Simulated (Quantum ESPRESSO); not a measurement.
# CdSe (Cadmoselite) (P6_3mc) in Quantum ESPRESSO: a series of runs, part 2 of 2

Quantum ESPRESSO 7.5.

## (3) Phonons, PBE

Input file pw.in:

```
&CONTROL
  calculation = 'scf'
  prefix = 'pwscf'
  outdir = './tmp'
  pseudo_dir = './pseudo'
  tprnfor = .true.
  tstress = .true.
  disk_io = 'low'
/
&SYSTEM
  ibrav = 0
  nat = 4
  ntyp = 2
  ecutwfc = 70
  nbnd = 36
  occupations = 'smearing'
  smearing = 'fd'
  degauss = 0.00367493
/
&ELECTRONS
  conv_thr = 8d-10
  electron_maxstep = 120
  mixing_beta = 0.5
/
ATOMIC_SPECIES
Cd   112.4140 Cd_ONCV_PBE-1.2.upf
Se    78.9710 Se_ONCV_PBE-1.2.upf
CELL_PARAMETERS angstrom
   4.3000000000    0.0000000000    0.0000000000
  -2.1500000000    3.7239092363    0.0000000000
   0.0000000000    0.0000000000    7.0200000000
ATOMIC_POSITIONS crystal
Cd     0.6666666667    0.3333333333    0.5000000000
Cd     0.3333333333    0.6666666667    0.0000000000
Se     0.6666666667    0.3333333333    0.8850000000
Se     0.3333333333    0.6666666667    0.3850000000
K_POINTS automatic
4 4 2 0 0 1
```

Input file relax.in:

```
&CONTROL
  calculation = 'vc-relax'
  prefix = 'pwscf'
  outdir = './tmp'
  pseudo_dir = './pseudo'
  tprnfor = .true.
  tstress = .true.
  disk_io = 'low'
  nstep = 40
  forc_conv_thr = 0.0001
  etot_conv_thr = 1d-06
/
&SYSTEM
  ibrav = 0
  nat = 4
  ntyp = 2
  ecutwfc = 70
  nbnd = 36
  occupations = 'smearing'
  smearing = 'fd'
  degauss = 0.00367493
/
&ELECTRONS
  conv_thr = 8d-10
  electron_maxstep = 120
  mixing_beta = 0.5
/
&IONS
  ion_dynamics = 'bfgs'
/
&CELL
  cell_dynamics = 'bfgs'
  press = 0
  press_conv_thr = 0.2
/
ATOMIC_SPECIES
Cd   112.4140 Cd_ONCV_PBE-1.2.upf
Se    78.9710 Se_ONCV_PBE-1.2.upf
CELL_PARAMETERS angstrom
   4.3000000000    0.0000000000    0.0000000000
  -2.1500000000    3.7239092363    0.0000000000
   0.0000000000    0.0000000000    7.0200000000
ATOMIC_POSITIONS crystal
Cd     0.6666666667    0.3333333333    0.5000000000
Cd     0.3333333333    0.6666666667    0.0000000000
Se     0.6666666667    0.3333333333    0.8850000000
Se     0.3333333333    0.6666666667    0.3850000000
K_POINTS automatic
4 4 2 0 0 1
```

Input file scf2.in:

```
&CONTROL
  calculation = 'scf'
  prefix = 'pwscf'
  outdir = './tmp'
  pseudo_dir = './pseudo'
  tprnfor = .true.
  tstress = .true.
  disk_io = 'low'
/
&SYSTEM
  ibrav = 0
  nat = 4
  ntyp = 2
  ecutwfc = 70
  nbnd = 36
  occupations = 'fixed'
/
&ELECTRONS
  conv_thr = 1d-13
  electron_maxstep = 120
  mixing_beta = 0.5
  startingpot = 'file'
  startingwfc = 'file'
/
ATOMIC_SPECIES
Cd   112.4140 Cd_ONCV_PBE-1.2.upf
Se    78.9710 Se_ONCV_PBE-1.2.upf
CELL_PARAMETERS angstrom
   4.3968686436    0.0000000000    0.0000000000
  -2.1984343218    3.8077999425    0.0000000000
   0.0000000000    0.0000000000    7.1449925972
ATOMIC_POSITIONS crystal
Cd     0.6666666667    0.3333333333    0.5043478025
Cd     0.3333333333    0.6666666667    0.0043478025
Se     0.6666666667    0.3333333333    0.8806521975
Se     0.3333333333    0.6666666667    0.3806521975
K_POINTS automatic
4 4 2 0 0 1
```

Input file ph.in:

```
phonons of CdSe
&INPUTPH
  prefix = 'pwscf'
  outdir = './tmp'
  tr2_ph = 1d-16
  fildyn = 'dyn'
  niter_ph = 60
  alpha_mix(1) = 0.7
  epsil = .true.
/
0.0000000000 0.0000000000 0.0000000000
```

Input file dynmat.in:

```
&INPUT
  fildyn = 'dyn'
  asr = 'crystal'
  lperm = .true.
  filout = 'dynmat.disp'
  fileig = 'dynmat.eig'
/
```

Input file dynmat_lo.in:

```
&INPUT
  fildyn = 'dyn'
  asr = 'crystal'
  filout = 'dynmat_lo.disp'
  fileig = 'dynmat_lo.eig'
  q(1) = 0
  q(2) = 0
  q(3) = 1
/
```

Potentials or basis: SG15 PBE 1.2.

On the command line:

```
$ OMP_NUM_THREADS=1 pw.x -in pw.in > pw.out
$ OMP_NUM_THREADS=1 pw.x -in relax.in > relax.out
$ OMP_NUM_THREADS=1 pw.x -in scf2.in > scf2.out
$ OMP_NUM_THREADS=1 ph.x -in ph.in > ph.out
$ OMP_NUM_THREADS=1 dynmat.x -in dynmat.in > dynmat.out
$ OMP_NUM_THREADS=1 dynmat.x -in dynmat_lo.in > dynmat_lo.out
```

pw.out:

```text
This program is part of the open-source Quantum ESPRESSO suite
     for quantum simulation of materials; please cite
[... 9 lines left out ...]
     --------------------
     sticks:   dense  smooth     PW     G-vecs:    dense   smooth      PW
     Sum        1285    1285    361                60119    60119    8809

     Using Slab Decomposition

     bravais-lattice index     =            0
     lattice parameter (alat)  =       8.1258  a.u.
     unit-cell volume          =     758.5798 (a.u.)^3
     number of atoms/cell      =            4
     number of atomic types    =            2
     number of electrons       =        52.00
     number of Kohn-Sham states=           36
     kinetic-energy cutoff     =      70.0000  Ry
     charge density cutoff     =     280.0000  Ry
     scf convergence threshold =      8.0E-10
     mixing beta               =       0.5000
     number of iterations used =            8  plain     mixing
     Exchange-correlation= PBE
                           (   1   4   3   4   0   0   0)

     celldm(1)=   8.125822  celldm(2)=   0.000000  celldm(3)=   0.000000
     celldm(4)=   0.000000  celldm(5)=   0.000000  celldm(6)=   0.000000

     crystal axes: (cart. coord. in units of alat)
               a(1) = (   1.000000   0.000000   0.000000 )
               a(2) = (  -0.500000   0.866025   0.000000 )
               a(3) = (   0.000000   0.000000   1.632558 )

     reciprocal axes: (cart. coord. in units 2 pi/alat)
               b(1) = (  1.000000  0.577350 -0.000000 )
[... 148 lines left out ...]

   -94.5052 -94.5052 -55.5606 -55.5606 -55.5605 -55.5605 -55.5538 -55.5536
    -5.1733  -4.9808  -0.6735  -0.6575  -0.6199  -0.6123  -0.5397  -0.4098
    -0.3765  -0.3654  -0.3257  -0.0841   3.5222   4.5999   5.1160   5.9854
     6.5841   6.6293   9.9838  10.7520  12.4440  12.5191  13.8155  13.9983
    14.5611  15.1944  15.7703  16.8971

          k = 0.0000-0.5774 0.1531 (  7494 PWs)   bands (ev):

   -94.5052 -94.5052 -55.5608 -55.5607 -55.5606 -55.5605 -55.5537 -55.5536
    -4.9901  -4.9070  -0.6284  -0.6162  -0.5360  -0.5295  -0.4355  -0.3972
    -0.3506  -0.3139  -0.0854   0.0045   2.8996   3.2735   5.1069   5.4866
     6.1448   6.2066  10.0291  10.5571  12.3421  12.3918  14.2423  14.3862
    15.3946  16.6333  17.0794  18.6978

          k = 0.2500 0.4330 0.1531 (  7506 PWs)   bands (ev):

   -94.5052 -94.5052 -55.5607 -55.5607 -55.5606 -55.5606 -55.5537 -55.5536
    -4.9919  -4.9074  -0.6346  -0.5846  -0.5368  -0.5366  -0.4186  -0.4159
    -0.3636  -0.3511  -0.1321   0.0688   3.1582   3.5153   4.7480   5.2761
     5.5808   6.2284  10.9208  11.6479  12.3923  12.9312  13.3680  13.8784
    14.8733  15.8344  16.8731  17.2461

     the Fermi energy is     8.0260 ev

!    total energy              =    -659.73508582 Ry
     estimated scf accuracy    <          1.3E-11 Ry
     smearing contrib. (-TS)   =      -0.00000000 Ry
     internal energy E=F+TS    =    -659.73508582 Ry

     The total energy is F=E-TS. E is the sum of the following terms:
     one-electron contribution =    -438.63276158 Ry
     hartree contribution      =     223.74980469 Ry
     xc contribution           =     -63.83626181 Ry
     ewald contribution        =    -381.01586713 Ry

     convergence has been achieved in  11 iterations

     Forces acting on atoms (cartesian axes, Ry/au):

     atom    1 type  1   force =     0.00000000    0.00000000    0.01182805
     atom    2 type  1   force =    -0.00000000   -0.00000000    0.01182805
     atom    3 type  2   force =    -0.00000000   -0.00000000   -0.01182805
     atom    4 type  2   force =     0.00000000    0.00000000   -0.01182805

     Total force =     0.023656     Total SCF correction =     0.000001

     Computing stress (Cartesian axis) and pressure

          total   stress  (Ry/bohr**3)                   (kbar)     P=       33.26
   0.00028025   0.00000000   0.00000000           41.23        0.00        0.00
  -0.00000000   0.00028025   0.00000000           -0.00       41.23        0.00
   0.00000000   0.00000000   0.00011782            0.00        0.00       17.33

=------------------------------------------------------------------------------=
   JOB DONE.
=------------------------------------------------------------------------------=
```

Results:

| Quantity | Value |
| --- | --- |
| Free energy | -8976.2438 eV |
| Relaxed volume | 29.91 Å³/atom |
| Relaxed cell | a = 4.397 Å, b = 4.397 Å, c = 7.145 Å, α = 90.00°, β = 90.00°, γ = 120.00° |
| Space group after relaxing (to 0.05 Å) | P6_3mc (No. 186) |
| Pressure after relaxing | 0.0 GPa |
| Electronic dielectric tensor (diagonal) | 9.12, 9.12, 6.57 |
| Born charges (mean of the diagonal) | Cd +2.30; Se -2.55 e |
| Highest phonon frequency at Γ, LO-TO splitting left out | 173 cm⁻¹ |
| Static dielectric tensor (diagonal) | 13.66, 13.66, 10.41 |

Step by step:
| step | energy change (eV) | largest force (eV/Å) | pressure (GPa) | volume (Å³) |
| --- | --- | --- | --- | --- |
| 1 | 0.0000 | 0.3041 | 3.33 | 112.41 |
| 2 | -0.0437 | 0.2148 | 2.30 | 114.33 |
| 3 | -0.0747 | 0.1234 | 1.28 | 116.50 |
| 4 | -0.0898 | 0.0205 | 0.14 | 119.27 |
| 5 | -0.0900 | 0.0108 | 0.01 | 119.60 |
| 6 | -0.0901 | 0.0092 | -0.02 | 119.69 |
| 7 | -0.0902 | 0.0087 | -0.05 | 119.77 |
| 8 | -0.0904 | 0.0090 | -0.07 | 119.83 |
| 9 | -0.0906 | 0.0097 | -0.07 | 119.84 |
| 10 | -0.0906 | 0.0090 | -0.05 | 119.77 |
| 11 | -0.0906 | 0.0065 | -0.02 | 119.68 |
| 12 | -0.0906 | 0.0031 | 0.00 | 119.63 |
| 13 | -0.0906 | 0.0009 | 0.01 | 119.62 |

Final structure:
```yaml
crystal:
  lattice:
    - [4.39687, 0.00000, 0.00000]
    - [-2.19843, 3.80780, 0.00000]
    - [0.00000, 0.00000, 7.14499]
  atoms:
    - { symbol: Cd, position: [0.66667, 0.33333, 0.50435] }
    - { symbol: Cd, position: [0.33333, 0.66667, 0.00435] }
    - { symbol: Se, position: [0.66667, 0.33333, 0.88065] }
    - { symbol: Se, position: [0.33333, 0.66667, 0.38065] }
```

Levels at points of the mesh, in eV from the valence-band top:
```csv
k point,band 22,band 23,band 24,band 25,band 26,band 27,band 28,band 29,band 30,band 31
"(0.00, 0.00, 0.25)",-1.08,-0.49,-0.49,0.00,0.00,1.68,2.30,5.82,6.03,6.03
```

Phonon frequencies in cm⁻¹ (negative: imaginary):
```tsv
q point	frequencies
(0.000, 0.000, 0.000)	-4 1 1 34 34 117 154 156 156 158 158 173
```

Electronic dielectric tensor:
```
9.12 0.00 0.00
0.00 9.12 0.00
0.00 0.00 6.57
```

Born effective charge tensors (e):
atom 1, Cd
```
2.31 0.00 0.00
0.00 2.31 0.00
0.00 0.00 2.27
```
atom 2, Cd
```
2.31 0.00 0.00
0.00 2.31 0.00
0.00 0.00 2.27
```
atom 3, Se
```
-2.69  0.00  0.00
 0.00 -2.69  0.00
 0.00  0.00 -2.26
```
atom 4, Se
```
-2.69  0.00  0.00
 0.00 -2.69  0.00
 0.00  0.00 -2.26
```

Optical modes at Γ, degenerate ones joined, polar ones without the macroscopic field:
```
cm⁻¹  components  symmetry     active in  IR intensity, summed ((D/Å)²/amu)
  34           2        E2         Raman                               0.00
 117           1        B1        silent                               0.00
 154           1        A1  IR and Raman                               5.10
 156           2        E1  IR and Raman                              12.43
 158           2        E2         Raman                               0.00
 173           1        B1        silent                               0.00
```

Zone-centre frequencies without and with the macroscopic field along z (cm⁻¹):
|  | optical modes in rising order |
| --- | --- |
| without | 34 34 117 154 156 156 158 158 173 |
| with the field | 34 34 117 156 156 158 158 173 194 |

Static dielectric tensor, electrons and zone-centre modes:
```
13.66  0.00  0.00
 0.00 13.66  0.00
 0.00  0.00 10.41
```

Caveat: the k mesh is coarse (spacing up to 0.45 Å⁻¹), so the values aren't converged; the mesh is thin for the dielectric tensor, Born charges and intensities, which usually come out too large; the Born charges break their sum rule by 0.50 e, a sign of too thin a mesh.
